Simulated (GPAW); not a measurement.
Runs of GPAW 26.7.0 on GaP. It takes space group P6_3mc (No. 186, hexagonal). Conventional cell: a = 3.842 Å, b = 3.842 Å, c = 6.333 Å, α = 90.00°, β = 90.00°, γ = 120.00°. Ga (site symmetry 3m) has 4 P at 2.36 to 2.37 Å as nearest neighbours. P (site symmetry 3m) is surrounded by 4 Ga at 2.36 to 2.37 Å. Measurements of this composition are mostly on another form, of space group No. 216.

```csv
task,cell,cutoff (eV),smearing,maxiter,convergence,response ecut,response k mesh,response bands,gap on the mesh (eV),pressure (GPa),largest force (eV/Å)
single point,"P6_3mc, 20.24 Å³/atom",500,fermi-dirac 0.05 eV,120,default,-,-,-,1.41,4.6,0.01
dielectric tensor,"P6_3mc, 21.05 Å³/atom",500,fermi-dirac 0.001 eV,150,-,80 eV,14 × 14 × 8,48,(a),-,-
dielectric tensor,"P6_3mc, 19.83 Å³/atom",500,fermi-dirac 0.001 eV,150,-,80 eV,14 × 14 × 8,48,1.47,-,-
single point,"P6_3mc, 20.24 Å³/atom",450,fermi-dirac 0.05 eV,120,default,-,-,-,1.41,4.6,0.01
dielectric tensor,"P6_3mc, 20.64 Å³/atom",500,fermi-dirac 0.001 eV,150,-,80 eV,14 × 14 × 8,48,(b),-,-
dielectric tensor,"P6_3mc, 21.45 Å³/atom",500,fermi-dirac 0.001 eV,150,-,80 eV,14 × 14 × 8,48,1.26,-,-
dielectric tensor,"P6_3mc, 19.43 Å³/atom",500,fermi-dirac 0.001 eV,150,-,80 eV,14 × 14 × 8,48,1.52,-,-
dielectric tensor,"P6_3mc, 20.24 Å³/atom",500,fermi-dirac 0.001 eV,150,-,80 eV,14 × 14 × 8,48,1.41,-,-
```

Alike in all rows: level PBE; potentials or basis GPAW PAW data sets (gpaw-data 1.2.1), pw; no spin polarisation; k mesh 7 × 7 × 4.

Estimate the missing entries.

(a) 1.31; (b) 1.36.

Caveats: the long-wavelength limit can be off by a per cent or two (some runs); the cutoff is short for stress and forces, so pressures can be off by a GPa or more (some runs); the data sets keep Ga 3d, Li 1s and Be 1s frozen, and some such compounds lay over 1.5 % in volume off other programs (some runs); an odd mesh through Γ misses points on the zone boundary, where band edges often lie (some runs).

A k mesh can miss the band edges, and the runs leave out spin-orbit coupling on Ga.

Run times: 8 timed runs behind this (inputs of 4 atoms) took 9.2 s to 8.8 min of wall time each (median 6.8 min), on one thread of Arm Neoverse V1 or Intel Xeon at 2.6 GHz (Ice Lake). The hosts were shared with other jobs, which can slow a run.
